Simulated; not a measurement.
Space group Fd-3m:1 (No. 227). a = 6.935 Å, b = 6.935 Å, c = 6.935 Å, α = 90.00°, β = 90.00°, γ = 90.00°
```tsv
atom	site	symmetry	x	y	z
Mg	8b	-43m	0.0000	0.0000	0.5000
Cu	16c	.-3m	0.1250	0.1250	0.1250
```

Equation of state of this MgCu2 structure (not necessarily the ground state), with shape and atoms relaxed at each volume where symmetry leaves them free. It has no gap at any of these volumes. Method: DFT PBEsol, scalar-relativistic, plane waves, PAW.

Cutoff 420 eV; k points 10×10×10 on the computed 6-atom cell (Γ-centred); Gaussian smearing, width 0.10 eV; no spin polarisation.

| V (Å³/atom) | E − E(largest V) (meV/atom) | P (GPa) |
| --- | --- | --- |
| 13.065 | 3.77 | 7.52 |
| 13.482 | -10.35 | 3.45 |
| 13.899 | -14.70 | 0.01 |
| 14.316 | -10.83 | -2.89 |
| 14.733 | 0.00 | -5.35 |

**Question.** Fit a third-order Birch–Murnaghan equation to E(V).

**Answer.** V0 = 13.90 Å³/atom, B0 = 105 GPa, B0' = 4.6.

Timing: 5 of the runs behind this (inputs of 6 atoms) needed 8.3 to 46 s of wall time each (median 8.7 s), on one thread of AMD EPYC 7R43 (Zen 3). The hosts were shared, so the times are rough. The program was a development build.
